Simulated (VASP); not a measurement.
NbIr:

```
Ir Nb
1.0
     2.85035    0.00000    0.00000
     0.00000    2.85035    0.00000
     0.00000    0.00000    3.86100
Ir Nb
1 1
Direct
  0.00000 0.00000 0.00000
  0.50000 0.50000 0.50000
```

```yaml
Program: VASP 6.6.1
Task: single point
Functional: PBE
Potentials_or_basis: VASP PAW PBE potentials, release 64 (Ir, Nb_sv)
Cutoff: 520 eV
k_mesh: 9 × 9 × 7
Occupations: fermi-dirac, width 0.05 eV
Spin: no spin polarisation
```

On this cell: pressure 6.0 GPa; largest force under 0.003 eV/Å; band gap on the k mesh none (metal or under the smearing width).

The same run follows on a disturbed copy (atoms moved at random, drawn with an rms of 0.05 Å):

```
Ir Nb
1.0
     2.85035    0.00000    0.00000
     0.00000    2.85035    0.00000
     0.00000    0.00000    3.86100
Ir Nb
1 1
Direct
  0.00211 0.99702 0.99892
  0.50037 0.51114 0.49203
```

**Question.** What does the disturbed cell give?

**Answer.** The energy (extrapolated to zero smearing) moves by +3.9 meV/atom; pressure 6.2 GPa; largest force 0.342 eV/Å; band gap on the k mesh none (metal or under the smearing width).

Forces on the atoms (eV/Å):
```
Ir  -0.026  0.210 -0.269
Nb   0.026 -0.210  0.269
```

Stress tensor (GPa, compression positive):
```
 5.57  0.00  0.02
 0.00  5.52 -0.19
 0.02 -0.19  7.59
```

Of two timed runs behind this (PBE single point; inputs of 2 atoms), the shorter took 44 s of wall time and the longer 3.6 min, on one MPI rank of Intel Xeon Platinum 8488C (Sapphire Rapids). Launch command: `mpirun -np 1 vasp_std > vasp.out`. The hosts were shared with other jobs, which can slow a run.
